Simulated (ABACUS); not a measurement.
Crystal: BeSe.

```
CELL_PARAMETERS angstrom
0.00000 2.53500 2.53500
2.53500 0.00000 2.53500
2.53500 2.53500 0.00000
ATOMIC_POSITIONS crystal
Se 0.75000 0.75000 0.75000
Be 0.00000 0.00000 0.00000
```

- Program: ABACUS 3.10.1
- Task: single point
- Functional: PBE
- Potentials or basis: PseudoDojo NC SR 0.4.1 PBE standard
- Cutoff: 1361 eV
- Density cutoff: 5442 eV
- Basis: DZP LCAO (the cutoffs set its grid)
- k mesh: 9 × 9 × 9
- Occupations: fermi-dirac, width 0.05 eV
- Spin: no spin polarisation

On this cell: pressure 7.4 GPa; largest force zero by symmetry; band gap on the k mesh 3.10 eV, indirect (least direct gap 4.89 eV).

The same run follows on a disturbed copy (atoms moved at random, drawn with an rms of 0.05 Å):

```
Se Be
1.0
     0.00000    2.53500    2.53500
     2.53500    0.00000    2.53500
     2.53500    2.53500    0.00000
Se Be
1 1
Direct
  0.74713 0.76402 0.73614
  0.00080 0.99373 0.99861
```

Q: What changes?

A: The energy moves by +8.7 meV/atom; pressure 7.6 GPa; largest force 0.542 eV/Å; band gap on the k mesh 2.85 eV, indirect (least direct gap 4.55 eV).

Forces in eV/Å, atoms in the order of the input:
```
Se  -0.133  0.364 -0.378
Be   0.133 -0.364  0.378
```

Stress tensor (GPa, compression positive):
```
 7.62  1.40 -1.35
 1.40  7.55  0.51
-1.35  0.51  7.55
```

Caveats: the atomic orbitals were generated for these runs and aren't a published set; an odd mesh through Γ misses points on the zone boundary, where band edges often lie; the basis of atomic orbitals isn't converged, which shifts pressures, moduli and gaps.

Time and hardware: of two timed runs behind this (PBE single point; inputs of 2 atoms), the shorter needed 3.4 s of wall time and the longer 6.7 s, on 4 MPI ranks of AMD EPYC 7B13 (Zen 3). Launch command: `OMP_NUM_THREADS=1 mpirun -np 4 abacus > log`. The hosts were shared, so the times are rough.
